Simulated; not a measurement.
Reading a calculation: Rb₂S

**The experiment.** The Crystallography Open Database holds a cell as deposited of cubic Rb2S (space group Fm-3m), temperature not stated (1963): a = 7.650 Å, 37.31 Å³/atom.

Level of theory: DFT, PBEsol, scalar-relativistic, no spin polarisation; plane waves to 420 eV with PAW datasets, Γ-centred 8×8×8 mesh, 0.05 eV Gaussian smearing; PAW files: the program's generated set soft_2.

The chain of runs began from a cell as deposited in COD, expanded in volume.

The relaxed structure (symmetry read at 0.01 Å). Symmetry: Fm-3m, No. 225, cubic system. The conventional cell has a = 7.675 Å, b = 7.675 Å, c = 7.675 Å, α = 90.00°, β = 90.00°, γ = 90.00°. Around Rb (site symmetry -43m) lie 4 S at 3.32 Å. S (site symmetry m-3m) is surrounded by 8 Rb at 3.32 Å. (Neighbours are counted to 15 % beyond the shortest distance.)

Should it be a metal or an insulator?

Formal charges Rb⁺, S²⁻ balance and leave closed shells on every ion, so a band insulator is expected, and the gap is 2.00 eV.

What kind of gap is it?

It is indirect: 2.00 eV, against 2.42 eV for the smallest direct gap. Within 0.6 eV of the edges the projected states are 93 % S 3p at the top of the valence band and 72 % Rb 5s at the bottom of the conduction band. Crossing the gap moves an electron from the anion's filled p shell to the metal's empty orbitals, as in polar semiconductors.

How stiff is it, in energy terms?

B0·V0 = 17.6 GPa × 37.65 Å³ = 4.14 eV/atom sets the scale: near the minimum ΔE ≈ ½ B0 V0 x², with x = V/V0 − 1, and a pressure of 0.18 GPa squeezes the volume by about 1 %. At the ends of the curve: x = −3.9 % predicts 3.2 meV/atom and the run gives 3.4; x = +4.1 % predicts 3.4 meV/atom and the run gives 3.2. Compression costs more and expansion less than the parabola says, since the crystal stiffens as it shrinks; B0′ measures that.

Which Debye temperature follows from the elastic moduli?

K = 17.6 GPa and G = 8.0 GPa (Hill). With a density of 2.982 g/cm³ (mean mass 67.7 u, 37.68 Å³/atom), K = 17.55 and G = 8.03 GPa from the unrounded constants, v_l = √((K + 4G/3)/ρ) = 3080 m/s and v_t = √(G/ρ) = 1640 m/s. The mean [(1/v_l³ + 2/v_t³)/3]^(−1/3) is 1830 m/s, and θ_D = (ħ/k_B)(6π²/V)^(1/3) v_m ≈ 160 K, with V the volume an atom.

All results together:

| Item | Value |
| --- | --- |
| Volume | 37.68 Å³/atom |
| Band gap | 2.00 eV |
| Smallest direct gap | 2.42 eV |
| Formation energy from the elements (0 K, uncorrected) | -1.03 eV/atom |
| Bulk modulus (Birch–Murnaghan) | 17.6 GPa |
| Pressure derivative B0′ | 4.5 |
| Shear modulus (Hill) | 8.0 GPa |
| Young's modulus | 21 GPa |
| Poisson's ratio | 0.30 |
| Elastically stable | yes |

**Comparison.** The computed cell (7.675 Å, 37.68 Å³/atom) differs from the database's by +1.0 % in volume, about +0.3 % in length. PBEsol was built to cure PBE's overestimate of volumes, and the static lattice lacks thermal expansion.

Semilocal functionals underestimate band gaps, commonly by a third or more.

Wall times with 3 atoms in the input, where recorded: PBEsol single point (5 runs), 1.6 to 5.1 s each; PBEsol elastic-constant run, 34 s. They ran on 4 threads (processor not recorded). This isn't a like-for-like benchmark. The program was a development build.
